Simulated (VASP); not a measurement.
Crystal: ScGa3.

```
Ga Sc
1.0
     4.09500    0.00000    0.00000
     0.00000    4.09500    0.00000
     0.00000    0.00000    4.09500
Ga Sc
3 1
Direct
  0.50000 0.50000 0.00000
  0.50000 0.00000 0.50000
  0.00000 0.50000 0.50000
  0.00000 0.00000 0.00000
```

Base run:

* Program: VASP 6.6.1
* Functional: revTPSS
* Potentials or basis: VASP PAW PBE potentials, release 64 (Ga_d, Sc_sv)
* Cutoff: 520 eV
* k mesh: 7 × 7 × 7
* Occupations: fermi-dirac, width 0.05 eV
* Spin: no spin polarisation

Its results: pressure -3.1 GPa.

The run is repeated on the same cell with these changes: functional from revTPSS to TPSS. What comes out?

Pressure -0.9 GPa.

Caveats: the PAW data sets were made with another functional, which shifts forces and pressure a little.

Wall times with 4 atoms in the input: revTPSS band structure, 3 min; TPSS band structure, 4.8 min. They ran on one MPI rank of Intel Xeon 6975P-C (Granite Rapids). This isn't a like-for-like benchmark. The hosts were shared with other jobs.
